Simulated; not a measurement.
# MoSe2: response to strain, part 2 of 2

Aim: deform MoSe2 (equal xx and yy strain of -2 %) and compute stress, forces and field gradients with LAPW, PAW and all-electron datasets made for the crystal.

DFT PBE; a database cell (COD). «Crystal datasets» are all-electron PAW datasets made for this crystal. Earlier steps stand in the parts before.

### Step 5. All-electron PAW on datasets made for the crystal

The input, input.yaml:

```yaml
crystal:
  lattice:
    - [1.6130809274, 0.9313127076, 6.464]
    - [-1.6130809274, 0.9313127076, 6.464]
    - [0.0, -1.8626254153, 6.464]
  atoms:
    - { symbol: Mo, position: [0.6667, 0.6667, 0.6667] }
    - { symbol: Se, position: [0.2503666667, 0.2503666667, 0.2503666667] }
    - { symbol: Se, position: [0.4167, 0.4167, 0.4167] }
kpoints:
  mp_grid: { grid: [13, 13, 13] }
scf:
  occupations: { method: fermi_dirac, width: 0.08 }
hamiltonian:
  xc: pbe
  pseudopotentials: { kind: all_electron, datasets: crystal }
output:
  forces: true
  stress: true
  eigenvalues: true
  efg: { contact_densities: true }
```

On the command line:

```console
$ dft run input.yaml --threads 1 --pin off --max-ram 4096MiB --backend cpu --events-out ev --progress --plain --runs-dir out
```

Standard output:

```text
basis.fft_grid_basis auto: the FFT boxes are laid along the combinations [[1, 0, -1], [0, 1, -1], [0, 0, 1]] of the cell's own vectors, 3.226, 3.226 and 6.727 Å long. The dense box has 20×20×40 points. Along the cell's own vectors, as sized, it would have 40×40×40, 4.00 times as many. Of the 6 symmetry operations that the crystal satisfies within crystal.symmetry.tolerance (time reversal apart; of a slab, those that keep its plane) the dense box along the cell's own vectors carries 6, and the one as laid loses 4 of those. basis.fft_grid_basis: typed keeps the cell's own vectors: state it where this run's energies or levels are differenced outside the engine with another run's, or held beside a run that keeps those vectors.
hamiltonian.pseudopotentials.datasets: crystal makes datasets for this crystal and solves the spheres of its atoms anew in each pass: cutoff 300.0 eV, the density's 1200.0 eV; for an error of 0.50 meV an atom under PBE, 1.5 meV for the cell; an energy difference from a run of another recipe may be off by several times the error for the cell, under r2SCAN by more, where some 0.1 meV an atom stays at smaller errors; Se in spheres of 1.085 Å, 6 of its electrons in bands, 10 on its site; Mo in spheres of 1.376 Å, 6 of its electrons in bands, 8 on its site; only band paths and densities of states list, in semicore columns, the levels of the semicore shells that are solved separately: 3d of Se, 4s of Mo, 4p of Mo
band count auto-derived: 15 (N_el = 18.0; filled up to band 9; 13 by the electrons, moments and atoms)
Mo: output.efg is read without spin–orbit coupling, which moves field gradients at and beside such atoms by some per cent and up to a factor of two; PAW files take it under magnetization.noncollinear and magnetization.spin_orbit
Engine: dft
Pseudopotentials: kind: all_electron
Pseudopotential: Mo, paw, valence charge 14, recommended cutoff 300 eV (normal), Koelling and Harmon's equation, gaussian nucleus
Pseudopotential: Se, paw, valence charge 16, recommended cutoff 300 eV (normal), Koelling and Harmon's equation, gaussian nucleus
Functional definition: PBE
  parameter kappa = 0.804
  parameter beta = 0.06672455060314922
  exchange = pbe_x(kappa = kappa, mu = beta*pi^2/3)
  correlation = pbe_c(beta = beta)
Crystal: 3 atoms, lattice volume = 58.265 Å³
Basis set: ecut = 300 eV, 709 PW (Γ), FFT grids on a1−a3, a2−a3, a3, exchange–correlation on 40×40×80 points (8 copies of the dense FFT grid, shifted against one another)
Bands: 15, of which v1, the nominal top of the filled ones, is band 9 counted from 1 (8 counted from 0)
Symmetry: 6 space group operations
Space group: R3m (ITA 160), of the structure as read, at distance tolerance 3.9e-5 Å
k-points: 231 of 2197 (time reversal used)
Non-local potential: Mo, projectors of the file, l = 0: 1, l = 1: 1, l = 2: 2
Non-local potential: Se, projectors of the file, l = 0: 1, l = 1: 1
PAW form: soft (Blöchl's): semilocal exchange-correlation on the pseudo side does not see the compensation charge
PAW one-centre angular grid: Mo, 590 points (default); XC on its mesh's 1883 points in the sphere
PAW one-centre angular grid: Se, 110 points (default); XC on its mesh's 1825 points in the sphere
Initial density: superposition of atomic densities (neutral atoms: chi_scale 0, normalization atom)
Initial wavefunctions: pseudopotential atomic-orbital guess
Functional: x = pbe(κ = 0.804, μ = 0.2195149727645171), c = pbe(β = 0.06672455060314922)
iter 1 solved again at ethr=2.09e-2 eV; its pass at ethr=1.00e-1 eV (dr2=3.77e0 eV) is discarded
SCF iter   1: F=—  HF=-242431.941721 eV  |F-HF|=—  |Δ(HF+E_count)|=         —  Δρ=7.58e-2  dr2=4.40e0  ethr=2.09e-2  ⟨swp⟩=3.0  Hψ=20599  notcnv=0
preconditioner: auto → none  [insulator: Δε(μ)=0.933 eV  Ē_g=10.216 eV  σ=0.080 eV  W_gap=0.99  n_scr=4 (ndim 8)  ℏωp=20.6 eV  f_vac=0.000  D(μ)=0.00/eV (n_scr^D=0)  ε∞_Penn≈5.1]
SCF iter   2: F=—  HF=-242432.145664 eV  |F-HF|=—  |Δ(HF+E_count)|=   2.04e-1  Δρ=7.15e-2  dr2=9.06e0  ethr=2.09e-2  ⟨swp⟩=3.5  Hψ=10251  notcnv=0  defer=5
SCF iter   3: F=—  HF=-242431.314026 eV  |F-HF|=—  |Δ(HF+E_count)|=   8.32e-1  Δρ=4.06e-2  dr2=2.40e0  ethr=2.09e-2  ⟨swp⟩=3.7  Hψ=9177  notcnv=0  defer=6
iter 4 solved again at ethr=1.31e-3 eV; its pass at ethr=1.33e-2 eV (dr2=2.36e-1 eV) is discarded
SCF iter   4: F=—  HF=-242431.012387 eV  |F-HF|=—  |Δ(HF+E_count)|=   3.02e-1  Δρ=1.53e-2  dr2=2.32e-1  ethr=1.31e-3  ⟨swp⟩=2.5  Hψ=15565  notcnv=0  defer=29
SCF iter   5: F=—  HF=-242430.977491 eV  |F-HF|=—  |Δ(HF+E_count)|=   3.49e-2  Δρ=1.48e-3  dr2=1.06e-3  ethr=1.29e-3  ⟨swp⟩=2.9  Hψ=7199  notcnv=0  defer=13
SCF iter   6: F=—  HF=-242430.977809 eV  |F-HF|=—  |Δ(HF+E_count)|=   3.19e-4  Δρ=1.02e-3  dr2=1.68e-3  ethr=5.88e-6  ⟨swp⟩=3.9  Hψ=8546  notcnv=0  defer=11
SCF iter   7: F=—  HF=-242430.978078 eV  |F-HF|=—  |Δ(HF+E_count)|=   2.68e-4  Δρ=1.17e-3  dr2=3.15e-3  ethr=5.88e-6  ⟨swp⟩=3.1  Hψ=8406  notcnv=0  defer=6
SCF iter   8: F=—  HF=-242430.977482 eV  |F-HF|=—  |Δ(HF+E_count)|=   5.96e-4  Δρ=2.39e-4  dr2=4.83e-5  ethr=5.88e-6  ⟨swp⟩=3.0  Hψ=6341  notcnv=0  defer=1
SCF iter   9: F=—  HF=-242430.977481 eV  |F-HF|=—  |Δ(HF+E_count)|=   1.21e-6  Δρ=4.69e-5  dr2=2.97e-6  ethr=2.68e-7  ⟨swp⟩=3.0  Hψ=6343  notcnv=0
SCF iter  10: F=—  HF=-242430.977480 eV  |F-HF|=—  |Δ(HF+E_count)|=   4.09e-7  Δρ=2.05e-5  dr2=5.22e-7  ethr=1.65e-8  ⟨swp⟩=2.9  Hψ=5927  notcnv=0
SCF iter  11: F=-242430.977480 eV  HF=-242430.977480 eV  |F-HF|=3.13e-8  |Δ(HF+E_count)|=   1.07e-7  Δρ=5.59e-6  dr2=3.70e-8  ethr=2.90e-9  ⟨swp⟩=3.0  Hψ=6092  notcnv=0
SCF 1 converged in 11 iterations: F = -242430.977479 eV  dr2 = 3.70e-8
  Residual-converged pass: ⟨swp⟩=4.0  Hψ=9306  notcnv=0  max |occ|·‖R‖ = 6.3e-6 eV (tolerance 6.5e-6 eV)  dr2=4.11e-8  dr2_onsite=1.05e-8  max |Δocc| = 4.3e-8
SCF converged after 11 iterations
Free energy (F): -242430.977479 eV
Harris-Foulkes:  -242430.977479 eV  (|F-HF|=3.13e-8)
Internal energy: -242430.977420 eV  (E = F + TS)
E sigma→0 (E₀):  -242430.977449 eV
Entropy (-TS):   -0.000059 eV (-0.020 meV/atom)
Past the cutoff: the bands carry plane waves up to 1.75 times it, of which those up to 1.5 times it add -0.000089 eV an atom, each by itself; the spheres take 0.000060 eV an atom off the energy for waves past 1.75 times it
By the cutoff:   a pressure is off by up to 0.005 GPa (1.2 times the spheres' own share and the shells' term, over an atom's volume, and 0.004 GPa: a bound that held against runs at twice the plane waves)
Past the cutoffs: a stress includes 0.0032 GPa for waves and charges beyond them, in addition to the slope of what the spheres take
In the spheres:  the bands' charges fall short by 8.6e-7 e at most (sound up to 1e-3), those of shells solved beside the bands by 4.9e-7 e (sound up to 5e-4)
Fermi energy:    14.679764 eV
--- Per-component energies (eV) ---
  The terms above E_closure are by the made datasets' own strengths, without shells solved beside the bands.
--- Forces (eV/Å), atoms counted from 1 ---
  atom   1  Mo    -0.00000000    -0.00000000     0.12194876
  atom   2  Se     0.00000000     0.00000000    -1.61083936
  atom   3  Se    -0.00000000    -0.00000000     1.48892303
  max |Σ_I F_I| component: 3.24e-5 eV/Å
--- Stress (GPa, compression-positive) ---
       12.784749      -0.000000      -0.000000
       -0.000000      12.784749      -0.000000
       -0.000000      -0.000000      16.149658
  P = ⅓ Tr σ = 13.9064 GPa (139.064 kbar)
  It holds what live shells' own plane waves past their cutoff add
--- PAW observables at the nuclei: V_zz in 10²¹ V/m², potentials from the cell's mean, atoms counted from 1 ---
  atom   1  Mo V_zz =    -7.681891   η = 0.0000   by run symmetry: allowed
            electrostatic potential = -6353.737445 V   contact ρ = 595305.832860 e/Å³
  atom   2  Se V_zz =   -11.652625   η = 0.0000   by run symmetry: allowed
            electrostatic potential = -4714.827027 V   contact ρ = 262957.156288 e/Å³
  atom   3  Se V_zz =   -11.799603   η = 0.0000   by run symmetry: allowed
            electrostatic potential = -4714.825607 V   contact ρ = 262957.199081 e/Å³
--- Band table (eV; the first three rows and the last of 231) ---
  k-point 0: bands = ["-0.9809", "0.5330", "7.4726", "11.4227", "11.4227", "12.5319", "12.5319", "13.0544", "13.2796", "16.9040", "16.9040", "17.3897", "17.3897"]
  k-point 1: bands = ["-0.8882", "0.5724", "7.5842", "11.2053", "11.5169", "12.1022", "12.3820", "13.0560", "13.5317", "16.7083", "16.9211", "17.0391", "17.2535"]
  k-point 2: bands = ["-0.6205", "0.6864", "7.8885", "10.6631", "11.3789", "11.7847", "12.0170", "13.0457", "13.5235", "16.1000", "16.6273", "16.9017", "17.3669"]
  k-point 230: bands = ["-0.6615", "0.2137", "8.5678", "10.7114", "11.1895", "11.5021", "12.4074", "12.5881", "14.1327", "16.7418", "17.0139", "17.0741", "17.1901"]
```

Wall time 42 s (1 thread of Intel Xeon Platinum 8488C (Sapphire Rapids), shared host); peak memory 1.2 GiB.

In short: pressure 13.91 GPa; gap on the k mesh 0.99 eV (an odd mesh misses the zone boundary); largest force 1.611 eV/Å; Vzz Mo1 -7.68 (η = 0.00), Se2 -11.65 (η = 0.00), Se3 -11.80 (η = 0.00) (10²¹ V/m²).

### Step 6. Side by side

Stress (GPa, compression positive):

| method | xx | yy | zz | yz | xz | xy |
| --- | --- | --- | --- | --- | --- | --- |
| LAPW | 12.79 | 12.79 | 16.15 | 0.00 | 0.00 | 0.00 |
| PAW | 12.78 | 12.78 | 16.15 | 0.00 | 0.00 | 0.00 |
| crystal datasets | 12.78 | 12.78 | 16.15 | 0.00 | 0.00 | 0.00 |

Forces (eV/Å):

| atom | LAPW x | LAPW y | LAPW z | PAW x | PAW y | PAW z | crystal datasets x | crystal datasets y | crystal datasets z |
| --- | --- | --- | --- | --- | --- | --- | --- | --- | --- |
| Mo1 | 0.000 | 0.000 | 0.122 | 0.000 | 0.000 | 0.122 | 0.000 | 0.000 | 0.122 |
| Se2 | 0.000 | 0.000 | -1.610 | 0.000 | 0.000 | -1.610 | 0.000 | 0.000 | -1.611 |
| Se3 | 0.000 | 0.000 | 1.488 | 0.000 | 0.000 | 1.489 | 0.000 | 0.000 | 1.489 |

| method | pressure (GPa) | gap on the k mesh (eV) | largest force (eV/Å) | Vzz Mo1 (10²¹ V/m²) | Vzz Se2 (10²¹ V/m²) | Vzz Se3 (10²¹ V/m²) | SCF cycles, all passes |
| --- | --- | --- | --- | --- | --- | --- | --- |
| LAPW | 13.91 | 0.99 | 1.610 | – | – | – | 11 |
| PAW | 13.90 | 0.99 | 1.610 | -7.67 | -11.51 | -11.66 | 7 |
| crystal datasets | 13.91 | 0.99 | 1.611 | -7.68 | -11.65 | -11.80 | 11 |

### Step 7. What came out

What follows sums up all 2 parts.

| quantity | value |
| --- | --- |
| pressure | LAPW 13.91, PAW 13.90, crystal datasets 13.91 GPa |
| largest shear or deviatoric stress (LAPW) | 2.24 GPa |

The largest part of the stress beyond the pressure is 2.24 GPa in size, in the zz component; the atoms are carried along and not relaxed. No run of the undeformed cell stands beside it, so the pressure holds what the given cell had before the change. PAW: stress within 0.01 GPa of LAPW, forces within 1 meV/Å. Crystal datasets: stress within 0.01 GPa of LAPW, forces within 1 meV/Å.
